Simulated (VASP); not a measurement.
Here is a VASP 6.6.1 calculation.

The input INCAR:

```
ALGO     = Normal         # electronic algorithm
EDIFF    = 1E-8           # SCF threshold, eV
ENCUT    = 750            # plane-wave cutoff, eV
GGA      = CA             # functional
GGA_COMPAT= False        
ISIF     = 2              # what is computed and relaxed
ISMEAR   = 0              # smearing method
LASPH    = True           # aspherical terms in the spheres
LCHARG   = False          # write CHGCAR
LMAXMIX  = 4              # l up to which the mixer works
LORBIT   = 11             # projections on sites
LREAL    = False          # projectors in reciprocal space
LSORBIT  = True           # spin-orbit coupling
LWAVE    = False          # write WAVECAR
MAGMOM   = 0 0 0 0 0 0    # initial moments
NBANDS   = 32             # bands
NELM     = 100            # most SCF steps
PREC     = Accurate       # precision mode
SIGMA    = 0.02           # smearing width, eV
```

The input KPOINTS:

```
k-points
0
Gamma
  9 9 9
```

File POSCAR:

```
YN
1.0
    0.0000000000      2.6479930000      2.6479930000
    2.6479930000      0.0000000000      2.6479930000
    2.6479930000      2.6479930000      0.0000000000
Y N
1 1
Direct
    0.0000000000      0.0000000000      0.0000000000
    0.2500000000      0.2500000000      0.2500000000
```

Potentials or basis: VASP PAW LDA potentials, release 64 (Y_sv, N).

Command:

```console
$ cat potpaw_LDA.64/Y_sv/POTCAR potpaw_LDA.64/N/POTCAR > POTCAR
$ mpirun -np 1 vasp_ncl > vasp.out
```

Q: What does it give for the pressure?

A: -7.0 GPa.

Timing: the LDA single point with spin-orbit coupling behind this (2 atoms in its input) needed 2.4 min of wall time on one MPI rank of Intel Xeon 6975P-C (Granite Rapids). The host was shared with other jobs.
